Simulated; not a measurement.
**Perturbing ZrSnF₆**

Base: a refined structure from the COD whose atoms were relaxed with PBE, the cell held.

```
CELL_PARAMETERS angstrom
6.61190 0.00000 0.00000
0.00000 5.25030 0.00000
-3.74101 0.00000 6.37641
ATOMIC_POSITIONS crystal
Zr 0.00000 0.51871 0.75000
Zr 0.00000 0.48129 0.25000
Sn 0.50000 0.97832 0.25000
Sn 0.50000 0.02168 0.75000
F 0.23636 0.80359 0.91440
F 0.76364 0.80359 0.58560
F 0.76364 0.19641 0.08560
F 0.23636 0.19641 0.41440
F 0.11547 0.31261 0.03272
F 0.88453 0.31261 0.46728
F 0.88453 0.68739 0.96728
F 0.11547 0.68739 0.53272
F 0.30194 0.32153 0.81042
F 0.69806 0.32153 0.68958
F 0.69806 0.67847 0.18958
F 0.30194 0.67847 0.31042
```

Atoms are numbered from 1 in the order listed; like atoms form one site, named after its first atom.

Method: Kohn–Sham DFT, PBE, plane waves and PAW, scalar-relativistic, 420 eV cutoff, Γ-centred 4×4×4 k-points, Fermi–Dirac smearing 0.02 eV.

(1) Variant: atom 9 (F) moved by 0.10 Å along (0.100, 0.000, 0.000) Å. What happens to the gradients (10²¹ V/m²)?

Answers

(1) 

```tsv
site	atoms	V_zz base	η base	V_zz variant	η variant
Zr1	1	-5.01	0.20	-5.49	0.28
Zr2	2	-5.01	0.20	-5.77	0.53
Sn3	3	-8.11	0.34	-7.90	0.33
Sn4	4	-8.11	0.34	-8.23	0.37
F5	5	7.64	0.36	7.69	0.35
F6	6	7.64	0.36	7.52	0.36
F7	7	7.64	0.36	7.53	0.36
F9	9	6.04	0.84	5.39	1.00
F10	10	6.04	0.84	6.06	0.85
F11	11	6.04	0.84	5.82	0.97
F12	12	6.04	0.84	6.14	0.84
F13	13	9.84	0.16	10.04	0.21
F14	14	9.84	0.16	9.71	0.17
F15	15	9.84	0.16	9.82	0.16
```

The largest change of V_zz is on Zr2, from -5.01 to -5.77. In per cent, |V_zz| changes by +10 to +15 on Zr, -3 to +1 on Sn, -11 to +2 on F (all sites that start above 0.5). Where |V_zz| stays above 0.1, η moves most on Zr2, from 0.20 to 0.53. The table leaves out 2 of the 16 sites, with |V_zz| up to 9.86; their tensors move by 0.07 at most along any direction. The statements above cover all sites. The number of symmetry-distinct sites goes from 5 to 16.

Without spin–orbit coupling (the program notes it for Sn and Zr) the gradients can shift by some per cent, and by up to a factor of two, as the program warns.
For the variant: The atoms aren't relaxed after the move (largest force 0.6 eV/Å).

Of two timed runs behind this (inputs of 16 atoms), the shorter took 37 s of wall time and the longer 62 s, on one thread of AMD EPYC 9R45 (Zen 5). Launch command: `dft run input.yaml --threads 1 --pin off --max-ram 3072MiB --backend cpu --events-out ev --progress --plain --runs-dir out`. The hosts were shared with other jobs. The program was a development build.
